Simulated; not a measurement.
TiNi, 4 atoms in the cell. The structure is monoclinic, space group P2_1/m (No. 11). Conventional cell: a = 2.884 Å, b = 4.106 Å, c = 4.667 Å, α = 90.00°, β = 97.94°, γ = 90.00°. Around Ni (site symmetry m) lie 7 Ti at 2.51 to 2.62 Å and 4 Ni at 2.61 to 2.88 Å. Ti (site symmetry m) is surrounded by 7 Ni at 2.51 to 2.62 Å and 2 Ti at 2.88 Å. 

```yaml
Program: an electronic-structure code
Task: single point
Functional: PBEsol
Potentials_or_basis: built-in PAW
Cutoff: "420 eV (not typed: the program's choice for these potentials)"
k_mesh: 9 × 7 × 6
Occupations: fermi-dirac, width 0.05 eV
Spin: collinear spin, ferromagnetic start
Starting_moments: "[1.0, 1.0, 1.0, 1.0] μB"
```

Potentials or basis: built-in PAW.

Run with:

```bash
$ dft run input.yaml --threads 2 --pin off --max-ram 5632MiB --backend cpu --events-out ev --progress --plain --runs-dir out
```

Hardware: 2 threads of Intel(R) Xeon(R) 6975P-C (Granite Rapids), on a shared host.

Problem. Estimate the wall time of this run.

Solution. Run time: 9.8 s on 2 threads of Intel(R) Xeon(R) 6975P-C (Granite Rapids) (shared host), peak memory 0.74 GiB. Counts: scf iterations 13, plane waves 1059, k points 112, bands 39.
